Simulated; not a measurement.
# ZrO2 (P2_1/c): band structure with PBE

Aim: the band structure of ZrO2 with PBE.

Everything below comes from runs of the program. Logs are shortened: lines on timing, memory, paths and dates and some standing lists are left out, and cuts for length are marked.

**Measured values to compare with.**

“The Role of Oxygen Vacancies in Phase Transition and the Optical Absorption Properties within Nanocrystalline ZrO2”, 2024, pmc:11173411 quotes, for a bulk crystal of ZrO2: band gap 5.83 eV (direct).

The runs below are set against these values where they give the same quantity.

### 1 Starting point

Symmetry: P2_1/c, No. 14, monoclinic system. The conventional cell has a = 5.149 Å, b = 5.202 Å, c = 5.323 Å, α = 90.00°, β = 99.16°, γ = 90.00°. Around Zr (site symmetry 1) lie 7 O at 2.05 to 2.27 Å. Around O (site symmetry 1) lie 3 Zr at 2.05 to 2.16 Å. O (site symmetry 1) has 4 Zr at 2.15 to 2.27 Å as nearest neighbours.

### 2 Band structure, PBE, spin-orbit coupling, no magnetisation

Input file input.yaml:

```yaml
crystal:
  lattice:
    - [5.1487, 0.0, 0.0]
    - [0.0, 5.2023, 0.0]
    - [-0.8477618041, 0.0, 5.2551587544]
  atoms:
    - { symbol: Zr, position: [0.2762, 0.4603, 0.709] }
    - { symbol: Zr, position: [0.7238, 0.9603, 0.791] }
    - { symbol: Zr, position: [0.7238, 0.5397, 0.291] }
    - { symbol: Zr, position: [0.2762, 0.0397, 0.209] }
    - { symbol: O, position: [0.0694, 0.1685, 0.8463] }
    - { symbol: O, position: [0.9306, 0.6685, 0.6537] }
    - { symbol: O, position: [0.9306, 0.8315, 0.1537] }
    - { symbol: O, position: [0.0694, 0.3315, 0.3463] }
    - { symbol: O, position: [0.449, 0.7441, 0.9792] }
    - { symbol: O, position: [0.551, 0.2441, 0.5208] }
    - { symbol: O, position: [0.551, 0.2559, 0.0208] }
    - { symbol: O, position: [0.449, 0.7559, 0.4792] }
hamiltonian:
  xc: pbe
  pseudopotentials: { kind: paw_fr }
magnetization:
  noncollinear: true
  spin_orbit: true
kpoints:
  mp_grid: { grid: [5, 5, 5] }
  band_path:
    path:
      - [[0.0, 0.0, 0.0], [0.0, 0.0, 0.5], [-0.433986103, 0.0, 0.5714582014], [-0.5, 0.0, 0.5], [-0.5, 0.5, 0.5], [-0.566013897, 0.5, 0.4285417986], [-0.5, 0.5, 0.0], [-0.5, 0.0, 0.0], [-0.566013897, 0.0, 0.4285417986]]
      - [[-0.433986103, 0.5, 0.5714582014], [0.0, 0.5, 0.5], [0.0, 0.5, 0.0]]
      - [[0.0, 0.0, 0.5], [0.0, 0.5, 0.5]]
    npoints: 10
scf:
  occupations: { method: fermi_dirac, width: 0.05 }
  n_extra_bands: 30
output:
  forces: true
  stress: true
  eigenvalues: true
  fatbands: true
```

Potentials or basis: built-in PAW.

Run with:

```
$ dft run input.yaml --threads 4 --pin off --max-ram 11264MiB --backend cpu --events-out ev --progress --plain --runs-dir out
```

The program printed:

```text
Warning: RAYON_NUM_THREADS=4 ignored (pool sized by the plan → 4); use --threads N
scf.n_extra_bands = 30 over 96 filled bands (N_el = 96.0): the run solves 126 bands
Engine: dft, x86_64-unknown-linux-gnu
Pseudopotentials: kind: paw_fr
Pseudopotential: Zr, paw_fr, valence charge 12, recommended cutoff 420 eV (normal), Zr.paw#standard-fr
Pseudopotential: O, paw_fr, valence charge 6, recommended cutoff 420 eV (normal), O.paw#standard-fr
Functional definition: PBE
  parameter kappa = 0.804
  parameter beta = 0.06672455060314922
  exchange = pbe_x(kappa = kappa, mu = beta*pi^2/3)
  correlation = pbe_c(beta = beta)
non-collinear run that drives no moment, with spin-orbit: no starting moment large enough to seed its density (crystal.atoms[].spin), no starting occupations that ask for one, no magnetisation constraint and no magnetic field, so the semilocal B_xc is pinned to zero
Crystal: 12 atoms, lattice volume = 140.760 Å³
Basis set: ecut = 420 eV, 2755 PW (Γ), exchange–correlation on 72×72×72 points (8 copies of the dense FFT grid, shifted against one another)
Bands: 126, of which v1, the nominal top of the filled ones, is band 96 counted from 1 (95 counted from 0)
Symmetry: 4 space group operations + 4 with time reversal
Magnetic group: BNS 14.76 (UNI 83), of the structure as read, at distance tolerance 5.2e-5 Å
k-points: 39 of 125
Projection manifold: j_resolved (fully-relativistic pseudo-atomic orbitals)
Non-local potential: Zr, projectors of the file, l = 0: 3, l = 1: 4, l = 2: 4, l = 3: 4
Non-local potential: O, projectors of the file, l = 0: 2, l = 1: 4, l = 2: 2
PAW form: soft (Blöchl's): semilocal exchange-correlation on the pseudo side does not see the compensation charge
PAW one-centre angular grid: Zr, 590 points (default); XC on 64 Gauss nodes
PAW one-centre angular grid: O, 110 points (default); XC on 64 Gauss nodes
Initial density: superposition of atomic densities (chi_scale 0.1, normalization cell, long waves kept (reshape's long-wave potential 0.02 eV rms))
Initial wavefunctions: pseudopotential atomic-orbital guess
Functional: x = pbe(κ = 0.804, μ = 0.2195149727645171), c = pbe(β = 0.06672455060314922)
SCF iter   1: F=—  HF=-21300.108128 eV  |F-HF|=—  |Δ(HF+E_count)|=         —  Δρ=5.66e-2  dr2=4.50e0  dr2_m=0.00e0 (ungated)  ethr=3.10e-3  |M|=0.00e0 ∫|m|=0.00e0 μB  |m|>n=0.0e0 m-floor=0.0e0 τ_xc=0.0e0  β_m=0.30  ⟨swp⟩=6.0  Hψ=11612  notcnv=0  defer=8
preconditioner: auto → Resta (q_TF=auto, 2.560 Å⁻¹)  ε∞=3.9  [insulator: Δε(μ)=3.738 eV  Ē_g=17.237 eV  σ=0.050 eV  W_gap=1.00  n_scr=34 (ndim 8)  ℏωp=29.4 eV  f_vac=0.000  D(μ)=0.00/eV (n_scr^D=0)  ε∞_Penn≈3.9]
[... 26 lines left out ...]
  site 11: m = (+0.0000, +0.0000, +0.0000) μB, |m| = 0.0000 μB  (R = 0.89 Å)
Free energy (F): -21299.505482 eV
Harris-Foulkes:  -21299.505482 eV  (|F-HF|=2.32e-8)
Internal energy: -21299.505482 eV  (E = F + TS)
E sigma→0 (E₀):  -21299.505482 eV
Fermi energy:    12.374036 eV
--- Per-component energies (eV) ---
  E_band       = -363.051577
  E_kinetic    = 2751.410938
  E_local      = -5081.203718  (includes V_loc(G=0)·N_el)
  E_nonlocal   = 685.932951
  E_hartree    = 1706.160080
  E_xc         = -1247.279129
  E_vxc        = -1530.442698  (∫ρ·V_xc dr)
  E_paw        = -13079.356256  (= ΣΔE_a)
  E_vpaw       = -601.086823  (= ΣTr[D̂ρ^β])
  E_aug_tail   = 0.019943  (compensation charges beyond the density's cutoff)
  E_ewald      = -7035.190292
  E_smearing   = -0.000000  (= −TS)
  E_closure    = -0.000000  (closes the sum)
  Σ components = -21299.505482   (vs F -21299.505482, Δ=0.00e0)
--- Forces (eV/Å), atoms counted from 1 ---
  atom   1  Zr     0.00063680    -0.11098353     0.08329470
  atom   2  Zr    -0.00063680    -0.11098353    -0.08329470
  atom   3  Zr    -0.00063680     0.11098353    -0.08329470
  atom   4  Zr     0.00063680     0.11098353     0.08329470
  atom   5  O     -0.04969985     0.01126316    -0.07611847
  atom   6  O      0.04969985     0.01126316     0.07611847
  atom   7  O      0.04969985    -0.01126316     0.07611847
  atom   8  O     -0.04969985    -0.01126316    -0.07611847
  atom   9  O     -0.03209672    -0.11202634    -0.03181877
  atom  10  O      0.03209672    -0.11202634     0.03181877
  atom  11  O      0.03209672     0.11202634     0.03181877
  atom  12  O     -0.03209672     0.11202634    -0.03181877
  max |Σ_I F_I| component: 2.78e-17 eV/Å
--- Stress (GPa, compression-positive) ---
        4.779775       0.000000      -0.342428
        0.000000       5.269946       0.000000
       -0.342428       0.000000       4.671380
  P = ⅓ Tr σ = 4.9070 GPa (49.070 kbar)
--- Band table (eV; the first three rows and the last of 39) ---
  k-point 0: bands = ["-36.9892", "-36.9892", "-36.9272", "-36.9272", "-36.9189", "-36.9189", "-36.9188", "-36.9188", "-16.4754", "-16.4754", "-16.4390", "-16.4390", "-16.3995", "-16.3995", "-16.0935", "-16.0935", "-14.9464", "-14.9464", "-14.9200", "-14.9200", "-14.8505", "-14.8505", "-14.5385", "-14.5385", "-14.5338", "-14.5338", "-14.5112", "-14.5112", "-14.3592", "-14.3592", "-14.2859", "-14.2859", "-7.0892", "-7.0892", "-6.1138", "-6.1138", "-5.9509", "-5.9509", "-5.8594", "-5.8594", "-5.2984", "-5.2984", "-5.2137", "-5.2137", "-4.9859", "-4.9859", "-4.8850", "-4.8850", "5.5044", "5.5044", "5.5085", "5.5085", "5.9601", "5.9601", "6.1084", "6.1084", "6.1117", "6.1117", "6.4590", "6.4590", "7.3020", "7.3020", "7.4623", "7.4623", "7.7365", "7.7365", "7.9313", "7.9313", "7.9831", "7.9831", "8.0423", "8.0423", "8.6397", "8.6397", "8.6832", "8.6832", "8.7354", "8.7354", "8.7790", "8.7790", "8.8922", "8.8922", "9.3329", "9.3329", "9.4231", "9.4231", "9.7117", "9.7117", "9.9305", "9.9305", "10.0262", "10.0262", "10.3142", "10.3142", "10.5258", "10.5258", "14.5636", "14.5636", "14.9070", "14.9070", "15.1808", "15.1808", "15.4529", "15.4529", "15.5352", "15.5352", "15.9324", "15.9324", "16.0298", "16.0298", "16.3379", "16.3379", "16.3859", "16.3859", "16.9207", "16.9207", "16.9941", "16.9941", "17.0659", "17.0659", "17.3433", "17.3433", "17.4953", "17.4953", "17.8612", "17.8612"]
  k-point 1: bands = ["-36.9832", "-36.9832", "-36.9324", "-36.9324", "-36.9195", "-36.9195", "-36.9190", "-36.9190", "-16.4612", "-16.4612", "-16.4406", "-16.4406", "-16.3718", "-16.3718", "-16.1232", "-16.1232", "-14.9632", "-14.9632", "-14.8873", "-14.8873", "-14.8045", "-14.8045", "-14.6025", "-14.6025", "-14.5280", "-14.5280", "-14.4846", "-14.4846", "-14.3819", "-14.3819", "-14.3334", "-14.3334", "-6.9308", "-6.9308", "-6.0677", "-6.0677", "-5.9340", "-5.9340", "-5.8362", "-5.8362", "-5.3540", "-5.3540", "-5.2771", "-5.2771", "-5.0726", "-5.0726", "-4.9272", "-4.9272", "5.5985", "5.5985", "5.6969", "5.6969", "6.0461", "6.0461", "6.2048", "6.2048", "6.3659", "6.3659", "6.5928", "6.5928", "7.1715", "7.1715", "7.4228", "7.4228", "7.5630", "7.5630", "7.8215", "7.8215", "7.9748", "7.9748", "8.1669", "8.1669", "8.3131", "8.3131", "8.5571", "8.5571", "8.6298", "8.6298", "8.9042", "8.9042", "8.9946", "8.9946", "9.1437", "9.1437", "9.3422", "9.3422", "9.7049", "9.7049", "9.8481", "9.8481", "9.9795", "9.9795", "10.1937", "10.1937", "10.3725", "10.3725", "14.6109", "14.6109", "14.9140", "14.9140", "14.9932", "14.9932", "15.4202", "15.4202", "15.7620", "15.7620", "15.9383", "15.9383", "16.2172", "16.2172", "16.3035", "16.3035", "16.5344", "16.5344", "16.6741", "16.6741", "17.0799", "17.0799", "17.4419", "17.4419", "17.4558", "17.4558", "17.6968", "17.6968", "17.8770", "17.8770"]
  k-point 2: bands = ["-36.9674", "-36.9674", "-36.9478", "-36.9478", "-36.9196", "-36.9196", "-36.9193", "-36.9193", "-16.4421", "-16.4421", "-16.4382", "-16.4382", "-16.2978", "-16.2978", "-16.2015", "-16.2015", "-14.9406", "-14.9406", "-14.8871", "-14.8871", "-14.6964", "-14.6964", "-14.6247", "-14.6247", "-14.5687", "-14.5687", "-14.5189", "-14.5189", "-14.4260", "-14.4260", "-14.3866", "-14.3866", "-6.5252", "-6.5252", "-6.0602", "-6.0602", "-5.9598", "-5.9598", "-5.8956", "-5.8956", "-5.3826", "-5.3826", "-5.3010", "-5.3010", "-5.2118", "-5.2118", "-5.0688", "-5.0688", "5.8652", "5.8652", "6.0946", "6.0946", "6.2225", "6.2225", "6.4262", "6.4262", "6.8640", "6.8640", "6.8963", "6.8963", "7.0364", "7.0364", "7.0877", "7.0877", "7.1867", "7.1867", "7.7820", "7.7820", "7.8226", "7.8226", "7.9395", "7.9395", "8.0746", "8.0746", "8.4136", "8.4136", "8.4687", "8.4687", "8.9029", "8.9029", "8.9414", "8.9414", "9.1557", "9.1557", "9.2206", "9.2206", "9.6373", "9.6373", "9.8067", "9.8067", "9.8743", "9.8743", "10.0098", "10.0098", "10.1295", "10.1295", "14.7177", "14.7177", "14.8510", "14.8510", "15.0056", "15.0056", "15.1711", "15.1711", "15.9656", "15.9656", "15.9791", "15.9791", "16.4188", "16.4188", "16.4789", "16.4789", "16.5576", "16.5576", "16.6053", "16.6053", "17.1910", "17.1910", "17.3898", "17.3898", "18.0222", "18.0222", "18.0478", "18.0478", "18.2154", "18.2154"]
  k-point 38: bands = ["-36.9571", "-36.9571", "-36.9469", "-36.9469", "-36.9267", "-36.9267", "-36.9233", "-36.9233", "-16.4286", "-16.4286", "-16.3934", "-16.3934", "-16.3372", "-16.3372", "-16.2894", "-16.2894", "-14.9178", "-14.9178", "-14.8229", "-14.8229", "-14.7471", "-14.7471", "-14.7032", "-14.7032", "-14.5535", "-14.5535", "-14.4880", "-14.4880", "-14.3914", "-14.3914", "-14.3507", "-14.3507", "-6.4431", "-6.4431", "-6.2130", "-6.2130", "-5.9681", "-5.9681", "-5.9157", "-5.9157", "-5.3674", "-5.3674", "-5.3279", "-5.3279", "-5.0885", "-5.0885", "-5.0488", "-5.0488", "6.0468", "6.0468", "6.1971", "6.1971", "6.4105", "6.4105", "6.4372", "6.4372", "6.5718", "6.5718", "6.8071", "6.8071", "6.9633", "6.9633", "7.0075", "7.0075", "7.4118", "7.4118", "7.7580", "7.7580", "7.9043", "7.9043", "8.2054", "8.2054", "8.2599", "8.2599", "8.3309", "8.3309", "8.6785", "8.6785", "8.9124", "8.9124", "8.9837", "8.9837", "9.2403", "9.2403", "9.3223", "9.3223", "9.3443", "9.3443", "9.5988", "9.5988", "9.6607", "9.6607", "9.7736", "9.7736", "9.8926", "9.8926", "14.6847", "14.6847", "14.8132", "14.8132", "15.0795", "15.0795", "15.3131", "15.3131", "15.7677", "15.7677", "15.8184", "15.8184", "15.9592", "15.9592", "16.0877", "16.0877", "16.3335", "16.3335", "16.5398", "16.5398", "17.1072", "17.1072", "17.3727", "17.3727", "17.6816", "17.6816", "17.7674", "17.7674", "18.4220", "18.4220"]
```

It took 1.8 min on 4 threads of Intel Xeon 6975P-C (Granite Rapids), shared host; peak memory 2.5 GiB.

Results:

* Free energy: -21299.5055 eV
* Pressure: 4.9 GPa
* Largest force: 0.139 eV/Å
* Band gap on the k mesh: 3.69 eV, indirect (least direct gap 3.75 eV)
* Band gap along the path: 3.67 eV, indirect (least direct gap 3.72 eV)

Forces on the atoms (eV/Å):
```
Zr   0.001 -0.111  0.083
Zr  -0.001 -0.111 -0.083
Zr  -0.001  0.111 -0.083
Zr   0.001  0.111  0.083
O   -0.050  0.011 -0.076
O    0.050  0.011  0.076
O    0.050 -0.011  0.076
O   -0.050 -0.011 -0.076
O   -0.032 -0.112 -0.032
O    0.032 -0.112  0.032
O    0.032  0.112  0.032
O   -0.032  0.112 -0.032
```

Levels at the corners of the path, in eV from the valence-band top:
```tsv
point	band 93	band 94	band 95	band 96	band 97	band 98	band 99	band 100
Γ	-0.21	-0.21	0.00	0.00	4.04	4.04	4.38	4.38
Y	-0.46	-0.46	-0.46	-0.46	4.26	4.26	4.26	4.26
H	-0.62	-0.62	-0.33	-0.33	3.80	3.80	3.96	3.96
C	-0.47	-0.47	-0.47	-0.47	3.86	3.86	3.86	3.86
E	-0.70	-0.70	-0.68	-0.68	4.10	4.10	4.11	4.11
M1	-0.68	-0.68	-0.66	-0.66	4.11	4.11	4.12	4.12
A	-0.56	-0.56	-0.56	-0.56	4.30	4.30	4.30	4.30
X	-0.41	-0.41	-0.07	-0.07	3.67	3.67	4.54	4.54
H1	-0.62	-0.62	-0.33	-0.33	3.80	3.80	3.96	3.96
M	-0.68	-0.68	-0.66	-0.66	4.11	4.11	4.12	4.12
D	-0.65	-0.65	-0.63	-0.63	4.36	4.36	4.38	4.38
Z	-0.42	-0.42	-0.42	-0.42	4.52	4.52	4.52	4.52
Y	-0.46	-0.46	-0.46	-0.46	4.26	4.26	4.26	4.26
D	-0.65	-0.65	-0.63	-0.63	4.36	4.36	4.38	4.38
```

Caveat: the pressure holds a Pulay correction of +0.7 GPa for the finite cutoff.

### 3 How close it comes

Step 2. Against the measured gap of ZrO2, 5.83 eV (direct; quoted in “The Role of Oxygen Vacancies in Phase Transition and the Optical Absorption Properties within Nanocrystalline ZrO2”, 2024, pmc:11173411), the calculated 3.67 eV is off by -2.16 eV. The value is that of PBE, without temperature or zero-point motion. Semilocal functionals fall short of measured gaps as a rule.
